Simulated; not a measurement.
A run of the program is set up as follows.

The input input:

```
crystal:
  lattice:
    - [4.155481, 0.0, 0.0]
    - [0.0, 4.155481, 0.0]
    - [0.0, 0.0, 4.155481]
  atoms:
    - { symbol: Pb, position: [0.0, 0.0, 0.0] }
    - { symbol: Hf, position: [0.5, 0.5, 0.5] }
    - { symbol: O, position: [0.5, 0.5, 0.0] }
    - { symbol: O, position: [0.5, 0.0, 0.5] }
    - { symbol: O, position: [0.0, 0.5, 0.5] }
hamiltonian:
  xc: pbe0
  pseudopotentials: { kind: paw }
kpoints:
  mp_grid: { grid: [4, 4, 4] }
  band_path:
    path:
      - [[0.0, 0.0, 0.0], [0.0, 0.5, 0.0], [0.5, 0.5, 0.0], [0.0, 0.0, 0.0], [0.5, 0.5, 0.5], [0.0, 0.5, 0.0]]
      - [[0.5, 0.5, 0.0], [0.5, 0.5, 0.5]]
    npoints: 4
scf:
  occupations: { method: fermi_dirac, width: 0.05 }
  n_extra_bands: 12
output:
  forces: true
  stress: true
  eigenvalues: true
  fatbands: false
  write_density: true
  write_potential: true
  elf: true
  volumetric_format: npy
```

Task: Estimate the pressure.

Result: -2.9 GPa.

Task: Estimate the band gap on the k mesh.

Result: 4.17 eV, direct.

Task: Estimate the band gap along the path.

Result: 4.17 eV, direct.

Levels at the corners of the path, in eV from the valence-band top:
```tsv
point	band 26	band 27	band 28	band 29	band 30	band 31	band 32	band 33
Γ	-1.22	-0.71	-0.71	-0.71	6.36	6.36	6.36	8.63
X	-1.48	-0.72	-0.72	0.00	4.17	6.43	7.25	7.25
M	-2.34	-1.55	-1.38	-0.18	6.30	6.39	6.39	8.86
Γ	-1.22	-0.71	-0.71	-0.71	6.36	6.36	6.36	8.63
R	-4.41	-0.21	-0.21	-0.21	7.85	7.85	7.85	10.50
X	-1.48	-0.72	-0.72	0.00	4.17	6.43	7.25	7.25
M	-2.34	-1.55	-1.38	-0.18	6.30	6.39	6.39	8.86
R	-4.41	-0.21	-0.21	-0.21	7.85	7.85	7.85	10.50
```

Caveat: the pressure holds a Pulay correction of +0.4 GPa for the finite cutoff; spin-orbit coupling is left out, which as a rule narrows the gap of such compounds by several tenths of an eV; the PAW data sets come from PBE, with cores solved anew for the run's functional, which leaves a small shift of forces and pressure; the thresholds are loose for stress.

Timing: a run of the PBE0 band structure behind this (5 atoms in its input) took 54 s (wall time) on one NVIDIA H100 GPU, with 2 threads of AMD EPYC 7R13 (Zen 3). The host was shared, so the time is rough. The program was a development build.
